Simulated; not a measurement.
GaP with a P vacancy: Gradients around a point defect

Defect: a P vacancy, cell charge +3, 53 atoms; a supercell of GaP (zinc blende type, F-43m) built from a COD entry, with the ions relaxed around the defect (PBE).

Space group F-43m (No. 216); a = 16.3515 Å.

```
site  Wyckoff  site symmetry       x       y       z
 Ga1      16e            .3m  0.3996  0.1004  0.3996
 Ga3      24g           2.mm  0.7500  0.0845  0.7500
 Ga5      48h            ..m  0.7529  0.9174  0.5826
Ga14       4d           -43m  0.7500  0.7500  0.7500
Ga18      16e            .3m  0.0832  0.5832  0.9168
 P28      48h            ..m  0.6676  0.9970  0.6676
 P31      16e            .3m  0.8331  0.8331  0.6669
 P35      16e            .3m  0.1662  0.6662  0.8338
 P41      24f           2.mm  0.0000  0.6655  0.0000
```

One atom of each set is listed; the run and its k-mesh use a cell of 53 atoms with edges of 11.56, 11.56, 11.56 Å.

The vacancy sits at fractional position (0.5000, 0.0000, 0.5000).

Method: Kohn–Sham DFT, PBE, plane waves and PAW, scalar-relativistic, 420 eV cutoff, Γ-centred 2×2×2 k-points, Fermi–Dirac smearing 0.01 eV, cell charge +3.

V_zz is the principal component of the electric field gradient with the largest magnitude, η = (V_xx − V_yy)/V_zz and C_Q = eQV_zz/h.

Moments used: Q(69Ga) = 171.0 mb. A dash for C_Q marks nuclei without such a moment.

(1) List the sites by distance from the defect with their parameters.

Answers

(1) The run is not spin-polarised.

```
site  atoms alike  distance (Å)  V_zz (10²¹ V/m²)     η  C_Q (MHz)
 Ga1            4          2.84              24.7  0.00        102
 P28           12          3.88             -1.90  0.96          –
 Ga5           12          4.55             -2.18  0.71      -9.02
 P41            6          5.47              0.37  0.85          –
 Ga3            6          5.94              2.21  0.65       9.14
 P31            4          6.68             -0.38  0.00          –
 P35            4          6.68             -0.47  0.00          –
Ga14            1          7.08              0.00     –          0
Ga18            4          7.08              0.24  0.00      0.996
```

In the pure host every site is cubic and has no gradient, so all of these come from the defect and its images.

The defect repeats with the cell of 53 atoms, so it feels its images. Ga3, P31, P35, Ga14 and Ga18 lie about as near to a second image as to the first, so V_zz and η there (zeros too) aren't those beside a lone defect. A uniform background compensates the cell's charge. With a gap of 0.3 eV on this mesh, small gradients can still move by 0.1 × 10²¹ V/m² or more as the k-mesh gets denser. Where η is near 1 the sign of V_zz means little.

The relaxation (6 steps) took 2.9 min of wall time (11 min of CPU time) and 4.9 GiB at its peak, on 4 threads of Arm Neoverse V2 (aarch64; 8 cores open to the job, memory cap 8.0 GiB, no GPU), a shared host with a load of 0.9 a core.
